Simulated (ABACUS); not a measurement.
# ZrO2 (Pca2_1) in ABACUS: further runs

The runs below take ZrO2 through single point, relaxation of cell and atoms, with PBE.

Program: ABACUS 3.10.1. These are calculated values, not measurements. Logs are shortened: lines on timing, memory, paths and dates and some standing lists are left out, and cuts for length are marked.

## Step 1: The crystal as given

The structure is orthorhombic, space group Pca2_1 (No. 29). Conventional cell: a = 5.260 Å, b = 5.068 Å, c = 5.077 Å, α = 90.00°, β = 90.00°, γ = 90.00°. Zr (site symmetry 1) is surrounded by 7 O at 2.05 to 2.26 Å. O (site symmetry 1) has 4 Zr at 2.11 to 2.26 Å as nearest neighbours. O (site symmetry 1) has 3 Zr at 2.05 to 2.15 Å as nearest neighbours.

Measurements of this composition are mostly on another form, of space group No. 14.

## Step 2: Single point, PBE

File run_abacus.py:

```python
"""ABACUS run from a structure file: ASE reads it, the script writes STRU, KPT and INPUT."""
import re
import subprocess
import spglib
from ase import Atoms
from ase.io import read
from ase.units import Bohr

atoms = read("ZrO2.cif")
cell, frac, numbers = spglib.standardize_cell((atoms.cell[:], atoms.get_scaled_positions(), atoms.numbers), to_primitive=True, symprec=1e-4)
atoms = Atoms(numbers=numbers, cell=cell, scaled_positions=frac, pbc=True)  # the primitive cell
atoms = atoms[(-atoms.numbers).argsort(kind="stable")]  # ABACUS lists atoms element by element
pseudo = {'Zr': 'Zr.upf', 'O': 'O.upf'}
orbital = {}
magmoms = None
kmesh = [4, 4, 4]
params = {
    'suffix': 'ZrO2',
    'calculation': 'scf',
    'basis_type': 'pw',
    'pseudo_dir': './',
    'symmetry': 1,
    'dft_functional': 'pbe',
    'ecutwfc': 92,
    'pseudo_rcut': 7,
    'nspin': 1,
    'nbands': 64,
    'ks_solver': 'dav',
    'smearing_method': 'fd',
    'smearing_sigma': 0.00367493,
    'scf_thr': 1e-08,
    'scf_nmax': 100,
    'mixing_type': 'broyden',
    'mixing_beta': 0.7,
    'cal_force': 1,
    'cal_stress': 1,
    'out_chg': 1,
    'out_pot': 2,
    'out_elf': 1,
}

symbols = atoms.get_chemical_symbols()
elements = list(dict.fromkeys(symbols))
lines = ["ATOMIC_SPECIES"] + [f"{e} {atoms.get_masses()[symbols.index(e)]:.4f} {pseudo[e]}" for e in elements]
if orbital:
    lines += ["", "NUMERICAL_ORBITAL"] + [orbital[e] for e in elements]
lines += ["", "LATTICE_CONSTANT", f"{1 / Bohr:.10f}", "", "LATTICE_VECTORS"]
lines += [" ".join(f"{x:.10f}" for x in v) for v in atoms.cell]
lines += ["", "ATOMIC_POSITIONS", "Direct"]
for e in elements:
    lines += ["", e, "0.0", str(symbols.count(e))]
    for i, p in enumerate(atoms.get_scaled_positions(wrap=False)):
        if symbols[i] == e:
            mag = "" if magmoms is None else " mag " + " ".join(str(x) for x in (magmoms[i] if isinstance(magmoms[i], list) else [magmoms[i]]))
            lines.append(" ".join(f"{x:.10f}" for x in p) + " 1 1 1" + mag)
open("STRU", "w").write("\n".join(lines) + "\n")
open("KPT", "w").write("K_POINTS\n0\nGamma\n%d %d %d 0 0 0\n" % tuple(kmesh))
open("INPUT", "w").write("INPUT_PARAMETERS\n" + "".join(f"{k:<20s}{v}\n" for k, v in params.items()))

done = subprocess.run(['mpirun', '-np', '4', 'abacus'])
if done.returncode:
    raise SystemExit(done.returncode)
log = open("OUT.ZrO2/running_scf.log").read()
print("final energy (eV):", re.findall(r"FINAL_ETOT_IS (\S+)", log))
```

File ZrO2.cif:

```cif
data_ZrO2
_cell_length_a 5.26000000
_cell_length_b 5.06800000
_cell_length_c 5.07700000
_cell_angle_alpha 90.00000000
_cell_angle_beta 90.00000000
_cell_angle_gamma 90.00000000
_space_group_name_H-M_alt 'Pca2_1'
_space_group_name_Hall 'P 2c -2ac'
_space_group_IT_number 29
loop_
_space_group_symop_operation_xyz
'x,y,z'
'-x,-y,z+1/2'
'-x+1/2,y,z+1/2'
'x+1/2,-y,z'
loop_
_atom_site_label
_atom_site_type_symbol
_atom_site_symmetry_multiplicity
_atom_site_Wyckoff_symbol
_atom_site_fract_x
_atom_site_fract_y
_atom_site_fract_z
_atom_site_occupancy
Zr1 Zr 4 a 0.5300000000 0.7330000000 0.2500000000 1
O1 O 4 a 0.7290000000 0.4630000000 0.5000000000 1
O2 O 4 a 0.8610000000 0.9320000000 0.3940000000 1
```

Potentials or basis: unnamed-code NC PBE, plane waves.

Command:

```bash
> OMP_NUM_THREADS=1 python run_abacus.py > log
```

running log:

```text
[... set-up lines left out ...]
 PW ALGORITHM --------------- ION=   1  ELEC=   1--------------------------------

 Density error is 4.55245087072
                          Error Threshold = 0.01
----------------------------------------------------------
     Energy           Rydberg                 eV
----------------------------------------------------------
 E_KohnSham     -677.3743803653      -9216.1512521870
 E_Harris       -665.3876861887      -9053.0639112029
 E_Fermi        0.9672979349         13.1607635779
----------------------------------------------------------

 PW ALGORITHM --------------- ION=   1  ELEC=   2--------------------------------

 Density error is 6.63085476378
                          Error Threshold = 0.00474213632366
----------------------------------------------------------
     Energy           Rydberg                 eV
----------------------------------------------------------
 E_KohnSham     -677.9383923249      -9223.8250285788
 E_Harris       -694.6989399388      -9451.8639777275
 E_Fermi        1.0428723227         14.1890058753
----------------------------------------------------------

 PW ALGORITHM --------------- ION=   1  ELEC=   3--------------------------------

 Density error is 0.117215007683
                          Error Threshold = 0.00474213632366
----------------------------------------------------------
     Energy           Rydberg                 eV
----------------------------------------------------------
 E_KohnSham     -679.3513269442      -9243.0489903017
 E_Harris       -678.5692088467      -9232.4077276674
 E_Fermi        0.9558072654         13.0044249991
----------------------------------------------------------

 PW ALGORITHM --------------- ION=   1  ELEC=   4--------------------------------

 Density error is 0.00606564936613
                          Error Threshold = 0.000122098966336
----------------------------------------------------------
     Energy           Rydberg                 eV
----------------------------------------------------------
 E_KohnSham     -679.3820374117      -9243.4668276476
 E_Harris       -679.3083890789      -9242.4647906743
 E_Fermi        0.9397265059         12.7856350413
----------------------------------------------------------

 PW ALGORITHM --------------- ION=   1  ELEC=   5--------------------------------

 Density error is 0.00447156293114
                          Error Threshold = 6.31838475639e-06
----------------------------------------------------------
     Energy           Rydberg                 eV
----------------------------------------------------------
 E_KohnSham     -679.3837414135      -9243.4900117816
 E_Harris       -679.4667893007      -9244.6199362547
 E_Fermi        0.9363805039         12.7401103485
----------------------------------------------------------

 PW ALGORITHM --------------- ION=   1  ELEC=   6--------------------------------

 Density error is 0.000216595743816
                          Error Threshold = 4.65787805327e-06
----------------------------------------------------------
     Energy           Rydberg                 eV
----------------------------------------------------------
 E_KohnSham     -679.3843729516      -9243.4986042984
 E_Harris       -679.3767731512      -9243.3952037103
 E_Fermi        0.9378713030         12.7603937118
----------------------------------------------------------

 PW ALGORITHM --------------- ION=   1  ELEC=   7--------------------------------

 Density error is 2.26853999573e-06
                          Error Threshold = 2.25620566475e-07
----------------------------------------------------------
     Energy           Rydberg                 eV
----------------------------------------------------------
 E_KohnSham     -679.3844340561      -9243.4994356680
 E_Harris       -679.3935536237      -9243.6235137514
 E_Fermi        0.9390310952         12.7761734937
----------------------------------------------------------

[... 38 lines left out ...]
 E_Ewald        -532.3708625688      -7243.2771801104
 E_entropy(-TS) -0.0000000000        -0.0000000000
 E_descf        0.0000000000         0.0000000000
 E_exx          0.0000000000         0.0000000000
 E_Fermi        0.9389333681         12.7748438486
----------------------------------------------------------

 charge density convergence is achieved
 final etot is -9243.4994419 eV
 EFERMI = 12.774843849 eV
The vacuum level is 8.4720527281 eV

 STATE ENERGY(eV) AND OCCUPATIONS    NSPIN == 1
 1/27 kpoint (Cartesian) = 0.0000 0.0000 0.0000 (3377 pws)
       1       -36.2435      0.0312500
       2       -36.1815      0.0312500
       3       -36.1803      0.0312500
       4       -36.1764      0.0312500
       5       -14.8719      0.0312500
       6       -14.8630      0.0312500
[... 56 lines left out ...]
      63        18.6559    2.58595e-53
      64        19.0829    5.05924e-57

 2/27 kpoint (Cartesian) = 0.047529 0.0000 0.0000 (3405 pws)
       1       -36.2354      0.0625000
       2       -36.1944      0.0625000
       3       -36.1760      0.0625000
       4       -36.1759      0.0625000
       5       -14.8117      0.0625000
       6       -14.7954      0.0625000
[... 56 lines left out ...]
      63        18.8300    1.58936e-54
      64        19.3579    4.13304e-59

 3/27 kpoint (Cartesian) = 0.095057 0.0000 0.0000 (3429 pws)
       1       -36.2156      0.0312500
       2       -36.2156      0.0312500
       3       -36.1753      0.0312500
       4       -36.1753      0.0312500
       5       -14.6612      0.0312500
       6       -14.6612      0.0312500
[... 56 lines left out ...]
      63        19.0599    8.00154e-57
      64        19.0599    8.00154e-57

 4/27 kpoint (Cartesian) = 0.0000 0.049329 0.0000 (3390 pws)
       1       -36.2358      0.0625000
       2       -36.1881      0.0625000
       3       -36.1809      0.0625000
       4       -36.1769      0.0625000
       5       -14.8138      0.0625000
       6       -14.7873      0.0625000
[... 56 lines left out ...]
      63        18.7421    9.21862e-54
      64        19.2281    5.54032e-58

 5/27 kpoint (Cartesian) = 0.047529 0.049329 0.0000 (3401 pws)
       1       -36.2289       0.125000
       2       -36.1953       0.125000
       3       -36.1801       0.125000
       4       -36.1774       0.125000
       5       -14.7893       0.125000
       6       -14.7511       0.125000
[... 56 lines left out ...]
      63        18.9636    2.19738e-55
      64        19.4012    3.47583e-59

 6/27 kpoint (Cartesian) = 0.095057 0.049329 0.0000 (3410 pws)
       1       -36.2122      0.0625000
       2       -36.2122      0.0625000
       3       -36.1787      0.0625000
       4       -36.1787      0.0625000
       5       -14.7199      0.0625000
       6       -14.7199      0.0625000
[... 56 lines left out ...]
      63        19.2736    2.22858e-58
      64        19.2736    2.22858e-58

[... levels at 21 further k points ...]

------------------------------------------------------------------------------------------
 TOTAL-FORCE (eV/Angstrom)
------------------------------------------------------------------------------------------
                       Zr1         0.0017427409         0.1829260493         0.1504168139
                       Zr2        -0.0017427409        -0.1829260493         0.1504168139
                       Zr3        -0.0017427409         0.1829260493         0.1504168139
                       Zr4         0.0017427409        -0.1829260493         0.1504168139
                        O1         0.0741315804         0.0018187831        -0.1179310146
                        O2        -0.0741315804        -0.0018187831        -0.1179310146
                        O3        -0.0741315804         0.0018187831        -0.1179310146
                        O4         0.0741315804        -0.0018187831        -0.1179310146
                        O5         0.1892161276         0.1252314028        -0.0324857992
                        O6        -0.1892161276        -0.1252314028        -0.0324857992
                        O7        -0.1892161276         0.1252314028        -0.0324857992
                        O8         0.1892161276        -0.1252314028        -0.0324857992
------------------------------------------------------------------------------------------

----------------------------------------------------------------
 TOTAL-STRESS (KBAR)
----------------------------------------------------------------
        65.5679031240         0.0000000000         0.0000000000
         0.0000000000        52.4727931879         0.0000000000
         0.0000000000         0.0000000000        63.3849412751
----------------------------------------------------------------
 TOTAL-PRESSURE: 60.475213 KBAR

 --------------------------------------------
 !FINAL_ETOT_IS -9243.4994419273389212 eV
 --------------------------------------------
```

Run time: 1.7 min. Hardware: 4 MPI ranks of Intel Xeon 6975P-C (Granite Rapids), shared host; peak memory 0.92 GiB.

Results:

| Item | Value |
| --- | --- |
| Free energy | -9243.4994 eV |
| Pressure | 6.0 GPa |
| Largest force | 0.237 eV/Å |
| Band gap on the k mesh | 3.88 eV, indirect (least direct gap 4.01 eV) |

Forces in eV/Å, atoms in the order of the input:
```
Zr   0.002  0.183  0.150
Zr  -0.002 -0.183  0.150
Zr  -0.002  0.183  0.150
Zr   0.002 -0.183  0.150
O    0.074  0.002 -0.118
O   -0.074 -0.002 -0.118
O   -0.074  0.002 -0.118
O    0.074 -0.002 -0.118
O    0.189  0.125 -0.032
O   -0.189 -0.125 -0.032
O   -0.189  0.125 -0.032
O    0.189 -0.125 -0.032
```

Stress tensor (GPa, compression positive):
```
6.56 0.00 0.00
0.00 5.25 0.00
0.00 0.00 6.34
```

Caveat: there are fewer bands than atomic start orbitals, so a level may be missed at k points of high symmetry.

## Step 3: Relaxation of cell and atoms, PBE

Edit run_abacus.py of step 2 so:

```diff
@@ -3,4 +3,2 @@
 import subprocess
-import spglib
-from ase import Atoms
 from ase.io import read
@@ -8,5 +6,3 @@
 
-atoms = read("ZrO2.cif")
-cell, frac, numbers = spglib.standardize_cell((atoms.cell[:], atoms.get_scaled_positions(), atoms.numbers), to_primitive=True, symprec=1e-4)
-atoms = Atoms(numbers=numbers, cell=cell, scaled_positions=frac, pbc=True)  # the primitive cell
+atoms = read("ZrO2.xyz")
 atoms = atoms[(-atoms.numbers).argsort(kind="stable")]  # ABACUS lists atoms element by element
@@ -18,3 +14,3 @@
     'suffix': 'ZrO2',
-    'calculation': 'scf',
+    'calculation': 'cell-relax',
     'basis_type': 'pw',
@@ -26,3 +22,3 @@
     'nspin': 1,
-    'nbands': 64,
+    'nbands': 58,
     'ks_solver': 'dav',
@@ -36,5 +32,9 @@
     'cal_stress': 1,
-    'out_chg': 1,
-    'out_pot': 2,
-    'out_elf': 1,
+    'relax_nmax': 60,
+    'force_thr_ev': 0.01,
+    'relax_method': 'cg',
+    'out_stru': 1,
+    'stress_thr': 1,
+    'fixed_axes': 'volume',
+    'kpar': 4,
 }
@@ -62,3 +62,3 @@
     raise SystemExit(done.returncode)
-log = open("OUT.ZrO2/running_scf.log").read()
+log = open("OUT.ZrO2/running_cell-relax.log").read()
 print("final energy (eV):", re.findall(r"FINAL_ETOT_IS (\S+)", log))
```

File ZrO2.xyz:

```xyz
12
Lattice="5.2600000000 0.0000000000 0.0000000000 0.0000000000 5.0680000000 0.0000000000 0.0000000000 0.0000000000 5.0770000000" Properties=species:S:1:pos:R:3 pbc="T T T"
Zr     2.7878000000      3.7148440000      1.2692500000
Zr     2.4722000000      1.3531560000      3.8077500000
Zr     0.1578000000      1.3531560000      1.2692500000
Zr     5.1022000000      3.7148440000      3.8077500000
O      3.8345400000      2.3464840000      2.5385000000
O      1.4254600000      2.7215160000      0.0000000000
O      1.2045400000      2.7215160000      2.5385000000
O      4.0554600000      2.3464840000      0.0000000000
O      4.5288600000      4.7233760000      2.0003380000
O      0.7311400000      0.3446240000      4.5388380000
O      1.8988600000      0.3446240000      2.0003380000
O      3.3611400000      4.7233760000      4.5388380000
```

Potentials or basis: unnamed-code NC PBE, plane waves.

Command:

```bash
> OMP_NUM_THREADS=1 python run_abacus.py > log
```

Wall time 20 min (4 MPI ranks of Intel Xeon 6975P-C (Granite Rapids), shared host); peak memory 1.7 GiB.

Results (log left out):

```yaml
Free_energy: -9243.5187 eV
Energy_gained_by_relaxing: 1.6 meV/atom
Ionic_steps: 21
Pressure_after_relaxing: 5.7 GPa
Largest_force_after_relaxing: 0.015 eV/Å
Band_gap_on_the_k_mesh: 3.91 eV, indirect (least direct gap 4.02 eV)
```

Forces in eV/Å, atoms in the order of the input:
```
Zr   0.000  0.001  0.003
Zr   0.000 -0.001  0.003
Zr   0.000 -0.001  0.003
Zr   0.000  0.001  0.003
O    0.006 -0.004  0.005
O   -0.006  0.004  0.005
O    0.006  0.004  0.005
O   -0.006 -0.004  0.005
O    0.010 -0.009 -0.008
O   -0.010  0.009 -0.008
O    0.010  0.009 -0.008
O   -0.010 -0.009 -0.008
```

Step by step:
```
step  energy change (eV)  largest force (eV/Å)  pressure (GPa)  volume (Å³)
   1              0.0000                0.2386            6.05       135.34
   2             -0.0095                0.2794            6.14       135.34
   3             -0.0108                0.1649            6.10       135.34
   4             -0.0144                0.0739            6.00       135.34
   5             -0.0144                0.0733            6.01       135.34
   6             -0.0156                0.0519            5.97       135.34
   7             -0.0166                0.0368            5.90       135.34
   8             -0.0172                0.0333            5.86       135.34
   9             -0.0174                0.1093            5.77       135.34
  10             -0.0178                0.0793            5.75       135.34
  11             -0.0185                0.0288            5.71       135.34
  12             -0.0185                0.0270            5.71       135.34
  13             -0.0187                0.0232            5.71       135.34
  14             -0.0188                0.0220            5.71       135.34
  15             -0.0189                0.0197            5.69       135.34
  16             -0.0190                0.0177            5.68       135.34
  17             -0.0191                0.0470            5.68       135.34
  18             -0.0191                0.0429            5.68       135.34
  19             -0.0192                0.0409            5.67       135.34
  20             -0.0192                0.0311            5.67       135.34
  21             -0.0193                0.0153            5.65       135.34
```

Final structure:
```yaml
crystal:
  lattice:
    - [5.26771, 0.00000, 0.00000]
    - [0.00000, 5.05867, 0.00000]
    - [0.00000, 0.00000, 5.07892]
  atoms:
    - { symbol: Zr, position: [0.53077, 0.73306, 0.25270] }
    - { symbol: Zr, position: [0.46923, 0.26694, 0.75270] }
    - { symbol: Zr, position: [0.03077, 0.26694, 0.25270] }
    - { symbol: Zr, position: [0.96923, 0.73306, 0.75270] }
    - { symbol: O, position: [0.73156, 0.46152, 0.50006] }
    - { symbol: O, position: [0.26844, 0.53848, 0.00006] }
    - { symbol: O, position: [0.23156, 0.53848, 0.50006] }
    - { symbol: O, position: [0.76844, 0.46152, 0.00006] }
    - { symbol: O, position: [0.86706, 0.93024, 0.39124] }
    - { symbol: O, position: [0.13293, 0.06976, 0.89124] }
    - { symbol: O, position: [0.36706, 0.06976, 0.39124] }
    - { symbol: O, position: [0.63294, 0.93024, 0.89124] }
```

Levels at points of the mesh, in eV from the valence-band top:
```csv
k point,band 45,band 46,band 47,band 48,band 49,band 50,band 51,band 52
"(0.00, 0.00, 0.00)",-0.76,-0.25,-0.12,0.00,4.44,4.46,4.66,4.97
"(0.50, 0.00, 0.00)",-0.67,-0.67,-0.41,-0.41,4.60,4.60,4.94,4.94
"(0.00, 0.50, 0.00)",-0.74,-0.39,-0.18,-0.11,3.91,4.32,4.44,4.96
"(0.50, 0.50, 0.00)",-0.68,-0.68,-0.46,-0.46,4.24,4.24,4.50,4.50
"(0.00, 0.00, 0.50)",-0.36,-0.36,-0.27,-0.27,4.07,4.07,4.61,4.61
"(0.50, 0.00, 0.50)",-0.69,-0.69,-0.69,-0.69,4.56,4.56,4.56,4.56
"(0.00, 0.50, 0.50)",-0.95,-0.95,-0.38,-0.38,4.02,4.02,4.30,4.30
"(0.50, 0.50, 0.50)",-0.82,-0.82,-0.82,-0.82,4.14,4.14,4.14,4.14
```

Caveat: there are fewer bands than atomic start orbitals, so a level may be missed at k points of high symmetry; the volume was held while the shape relaxed.
